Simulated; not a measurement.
# A point defect in SnO2

All numbers below come from an electronic-structure code, DFT PBE, scalar-relativistic, plane waves, PAW. (420 eV cutoff, 3×3×3 k-mesh, Gaussian smearing of 0.01 eV, collinear spin in charge +1, -1 alone)

Host crystal, relaxed:

```
Sn O
1.0
     4.82719    0.00000    0.00000
     0.00000    4.82719    0.00000
     0.00000    0.00000    3.23815
Sn O
2 4
Direct
  0.50000 0.50000 0.50000
  0.00000 0.00000 0.00000
  0.19342 0.80658 0.50000
  0.80658 0.19342 0.50000
  0.30658 0.30658 0.00000
  0.69342 0.69342 0.00000
```

Supercell of 24 atoms, rows in host cell vectors: -1 -1 0; -1 1 0; 1 0 -2. Atoms relax at the host's cell from a start displaced at random by 0.05 Å near the defect, so other minima may exist. The cell is small, so energies carry finite-size errors of tenths of an eV. The host's Kohn–Sham gap is 0.68 eV. Atoms are taken from and returned to the elements' standard states. Charged cells are corrected for image charges with the computed static dielectric tensor (mean 13.0) and aligned with the host's potential at far atoms (alignment terms reach 0.52 eV). No band-filling term is added, and the Fermi level counts from the host's valence band top.

Starting moments were lost in some runs.

The defect is a foreign atom on an O site at (0.193, 0.807, 0.500) of the host cell.

```json
{"charge": "+1", "E_f at the valence band top (eV)": "3.92", "over the neutral state (eV)": "-0.09", "moment (μB)": "1.00", "largest move (Å)": "0.65", "atoms near the site": "1 Sn at 2.36 Å, 2 Sn at 2.44 Å, 1 O at 2.61 Å, 1 O at 2.77 Å, 2 O at 2.79 Å, 2 O at 2.84 Å"}
{"charge": "0", "E_f at the valence band top (eV)": "4.01", "over the neutral state (eV)": "0.00", "moment (μB)": "0.00", "largest move (Å)": "0.62", "atoms near the site": "1 Sn at 2.32 Å, 2 Sn at 2.39 Å, 1 O at 2.77 Å, 2 O at 2.79 Å, 2 O at 2.85 Å, 1 O at 2.95 Å"}
{"charge": "-1", "E_f at the valence band top (eV)": "6.59", "over the neutral state (eV)": "2.58", "moment (μB)": "0.00", "largest move (Å)": "0.60", "atoms near the site": "1 Sn at 2.32 Å, 2 Sn at 2.40 Å, 1 O at 2.77 Å, 2 O at 2.81 Å, 2 O at 2.87 Å, 1 O at 2.96 Å"}
```

Among the charges computed the stable one is +1 at the valence band top, changing to 0 at 0.09 eV. In charge -1 the extra carrier would gain by moving to a band edge of the host, so it isn't bound in the gap. In charge -1 the cell has partly filled bands: a level of the defect may be part filled, the carrier may sit in the host's bands, or levels may cross between the k points, so transitions that involve it are doubtful.

Question: Which element is it? Judge by the nearest distance in charge 0 and covalent radii.
A. K
B. Nb
C. S
D. Sb
E. Hf

Answer: C. The nearest neighbour is Sn at 2.32 Å, and the summed covalent radii with Sn are 3.14 Å for Hf, 3.42 Å for K, 3.03 Å for Nb, 2.44 Å for S, 2.78 Å for Sb, so S fits best. Bonds can miss such sums by a tenth of an ångström or more.

Run times: 7 of the runs behind this (inputs of 2 to 32 atoms) took 4.1 s to 9.5 min of wall time each (median 39 s), on 1 to 10 threads of various Arm Neoverse and Intel Xeon processors (where recorded). Among them: PBE single point, 4.1 s on 4 threads; PBE relaxation (3 runs), 3.8 to 9.5 min each on 4 threads. Launch command of the longest: `dft run input.yaml --threads 4 --pin off --max-ram 10240MiB --backend cpu --events-out ev --progress --plain --runs-dir out`. Each time covers all that its run computed. Some machines were shared, so the times are rough. The program was a development build.
